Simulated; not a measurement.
## AlH3 with an H vacancy: gradients before and after relaxing the atoms

Start: a supercell of AlH3 (space group Pnnm) built from a COD entry, with all atoms left at the host's positions.

```cif
data_structure
_symmetry_space_group_name_H-M 'P 1'
_symmetry_Int_Tables_number 1
_cell_length_a 9.3518
_cell_length_b 7.8932
_cell_length_c 9.1134
_cell_angle_alpha 66.268
_cell_angle_beta 50.593
_cell_angle_gamma 63.139
_cell_volume 457.13
loop_
_atom_site_label
_atom_site_type_symbol
_atom_site_fract_x
_atom_site_fract_y
_atom_site_fract_z
_atom_site_occupancy
Al1 Al 0.25000 0.25000 0.75000 1
Al2 Al 0.75000 0.75000 0.25000 1
Al3 Al 0.00000 0.00000 0.50000 1
Al4 Al 0.50000 0.50000 0.00000 1
Al5 Al 0.64872 0.35128 0.43614 1
Al6 Al 0.14872 0.85128 0.93614 1
Al7 Al 0.35128 0.64872 0.56386 1
Al8 Al 0.85128 0.14872 0.06386 1
Al9 Al 0.31386 0.18614 0.10128 1
Al10 Al 0.81386 0.68614 0.60128 1
Al11 Al 0.18614 0.31386 0.39872 1
Al12 Al 0.68614 0.81386 0.89872 1
H13 H 0.50000 0.00000 0.00000 1
H14 H 0.00000 0.50000 0.50000 1
H15 H 0.75000 0.25000 0.25000 1
H16 H 0.25000 0.75000 0.75000 1
H17 H 0.81215 0.49665 0.26555 1
H18 H 0.31215 0.99665 0.76555 1
H19 H 0.49665 0.81215 0.42565 1
H20 H 0.99665 0.31215 0.92565 1
H21 H 0.17565 0.01555 0.24665 1
H22 H 0.67565 0.51555 0.74665 1
H23 H 0.01555 0.17565 0.56215 1
H24 H 0.51555 0.67565 0.06215 1
H25 H 0.68785 0.00335 0.23445 1
H26 H 0.18785 0.50335 0.73445 1
H27 H 0.00335 0.68785 0.07435 1
H28 H 0.50335 0.18785 0.57435 1
H29 H 0.32435 0.48445 0.25335 1
H30 H 0.82435 0.98445 0.75335 1
H31 H 0.48445 0.32435 0.93785 1
H32 H 0.98445 0.82435 0.43785 1
H33 H 0.51830 0.48170 0.61190 1
H34 H 0.98170 0.01830 0.88810 1
H35 H 0.48170 0.51830 0.38810 1
H36 H 0.13810 0.36190 0.23170 1
H37 H 0.63810 0.86190 0.73170 1
H38 H 0.36190 0.13810 0.26830 1
H39 H 0.86190 0.63810 0.76830 1
H40 H 0.82625 0.17375 0.45125 1
H41 H 0.32625 0.67375 0.95125 1
H42 H 0.17375 0.82625 0.54875 1
H43 H 0.67375 0.32625 0.04875 1
H44 H 0.29875 0.20125 0.92375 1
H45 H 0.79875 0.70125 0.42375 1
H46 H 0.20125 0.29875 0.57625 1
H47 H 0.70125 0.79875 0.07625 1
```

Atom numbers follow the list; atoms alike are taken as one site, whose name carries the number of the first.

All values are calculated (DFT, PBE, plane waves and PAW, scalar-relativistic, collinear spin, 420 eV cutoff, Γ-centred 3×3×3 k-points, Fermi–Dirac smearing 0.01 eV), not measured. Start moments as typed (μB): 0 0 0 0 0 0.5 0 0.5 0 0 0 0 0 0 0 0 0 0 0 0 0 0 0 0 0 0 0 0 0 0 0 0 0 0 0 0 0 0 0 0 0 0 0 0 0 0 0 by atom.

The largest force at the start is 0.79 eV/Å. Relaxing the ions at fixed cell moves them by 0.418 Å at most (atom 40, H) and 0.198 Å rms.

```csv
site,atom,moved (Å),first shell before,first shell after,V_zz before (10²¹ V/m²),η before
Al1,1,0.007,6 H at 1.77–1.78 Å,6 H at 1.71–1.74 Å,-0.71,0.36
Al3,3,0.015,6 H at 1.77–1.78 Å,6 H at 1.72–1.75 Å,-0.65,0.72
Al4,4,0.007,6 H at 1.77–1.78 Å,6 H at 1.72–1.75 Å,-0.71,0.73
Al5,5,0.025,6 H at 1.66–1.79 Å,6 H at 1.70–1.76 Å,-1.59,0.72
Al6,6,0.009,5 H at 1.66–1.79 Å,5 H at 1.67–1.79 Å,-1.38,0.32
Al7,7,0.042,6 H at 1.66–1.79 Å,6 H at 1.70–1.76 Å,-1.61,0.71
Al8,8,0.025,5 H at 1.66–1.79 Å,5 H at 1.67–1.73 Å,-1.92,0.03
Al9,9,0.018,6 H at 1.66–1.79 Å,6 H at 1.68–1.76 Å,-1.68,0.75
Al11,11,0.016,6 H at 1.66–1.79 Å,6 H at 1.68–1.76 Å,-1.68,0.75
H19,19,0.221,"2 Al at 1.78–1.79 Å, angle 125°","2 Al at 1.72 Å, angle 134°",0.84,0.33
H34,34,0.100,"2 Al at 1.68–1.71 Å, angle 101°","2 Al at 1.73–1.79 Å, angle 96°",0.76,0.82
H40,40,0.418,"2 Al at 1.66–1.77 Å, angle 171°","2 Al at 1.70–1.73 Å, angle 162°",1.51,0.01
```

Q: How do the gradients change?

A: 

```csv
site,atom,V_zz after,η after,change of V_zz
Al1,1,0.87,0.16,–
Al3,3,0.88,0.04,–
Al4,4,1.12,0.03,–
Al5,5,-0.71,0.31,+0.88
Al6,6,-0.52,0.47,+0.86
Al7,7,-0.59,0.12,+1.02
Al8,8,-0.69,0.40,+1.23
Al9,9,-0.78,0.92,+0.90
Al11,11,-0.70,0.69,+0.98
H19,19,1.17,0.23,+0.33
H34,34,0.57,0.92,-0.19
H40,40,1.47,0.03,-0.04
```

The largest change of V_zz along a kept axis is on Al8, from -1.92 to -0.69. In per cent, |V_zz| changes by -64 to -54 on Al, -25 to +40 on H (all sites that start above 0.5, bar those whose gradient vanishes or changes sign or whose main axis turns by over 40°). Where |V_zz| stays above 0.1 and the axes keep their order, η moves most on Al5, from 0.72 to 0.31. On Al7, Al6 V_xx and V_yy change places (or their axes turn by over 50°), so the two values of η hide a larger change. On Al1, Al4, Al3 the largest principal value lies along another axis in the second run, so the two V_zz can't be compared directly. The table leaves out 19 of the 31 sites, with |V_zz| up to 1.78; their tensors move by 0.34 at most along any direction. The statements above cover all sites. The host's own positions weren't relaxed first, so part of the change far from the defect can be the host's relaxation.

The defect repeats with the cell of 47 atoms, so it feels its images: sites between two images don't show the values beside a lone defect, and zeros or small values of η there can come from the images' arrangement. Al and H carry a gradient in the pure host already, so the values there aren't the defect's effect alone.
Before: With a gap of 0.9 eV on this mesh, small gradients can still move by 0.1 × 10²¹ V/m² or more as the k-mesh gets denser. The neighbours have not yet relaxed around the defect (largest force 0.79 eV/Å), so a real crystal will differ.
After: The relaxation keeps the symmetry of the vacancy's site, so distortions that break it, Jahn–Teller ones too, aren't explored. With a gap of 0.8 eV on this mesh, small gradients can still move by 0.1 × 10²¹ V/m² or more as the k-mesh gets denser.

Timing: of two timed runs behind this (inputs of 47 atoms), the shorter took 2.8 min of wall time and the longer 6.8 min, on one thread of Arm Neoverse V2. Launch command: `dft run input.yaml --threads 1 --pin off --max-ram 3072MiB --backend cpu --events-out ev --progress --plain --runs-dir out`. The machines were shared, so the times are rough. The program was a development build.
